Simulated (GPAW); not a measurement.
TiSi:

```
Ti Si
1.0
     3.79895    0.00000    0.00000
     0.00000    1.80670    2.13948
     0.00000   -1.80670    2.13948
Ti Si
1 1
Direct
  0.00000 0.04484 0.04484
  0.50000 0.55666 0.55666
```

The cell comes from a database or a generator and needn't be the stable form of this composition.

- Program: GPAW 26.7.0
- Task: single point
- Functional: PBEsol
- Potentials or basis: PAW data sets generated in the run's folder for this functional
- Cutoff: 600 eV
- Basis: pw
- k mesh: 7 × 10 × 10
- Occupations: fermi-dirac, width 0.05 eV
- Spin: no spin polarisation

On this cell: pressure -4.3 GPa; largest force 0.043 eV/Å; band gap on the k mesh none (metal or under the smearing width).

The same run follows on a disturbed copy (atoms moved at random, drawn with an rms of 0.05 Å):

```
Ti Si
1.0
     3.79895    0.00000    0.00000
     0.00000    1.80670    2.13948
     0.00000   -1.80670    2.13948
Ti Si
1 1
Direct
  0.00184 0.04529 0.05944
  0.50296 0.55585 0.56563
```

Problem. What changes?

Solution. The energy (extrapolated to zero smearing) moves by -0.1 meV/atom; pressure -4.3 GPa; largest force 0.068 eV/Å; band gap on the k mesh none (metal or under the smearing width).

Forces in eV/Å, atoms in the order of the input:
```
Ti   0.035  0.050  0.030
Si  -0.035 -0.050 -0.030
```

Stress tensor (GPa, compression positive):
```
-3.63  0.01  0.01
 0.01 -3.98  0.00
 0.01  0.00 -5.34
```

Time and hardware: of two timed runs behind this (PBEsol single point; inputs of 2 atoms), the shorter took 30 s of wall time and the longer 77 s, on one thread of Arm Neoverse V2. The hosts were shared with other jobs, which can slow a run.
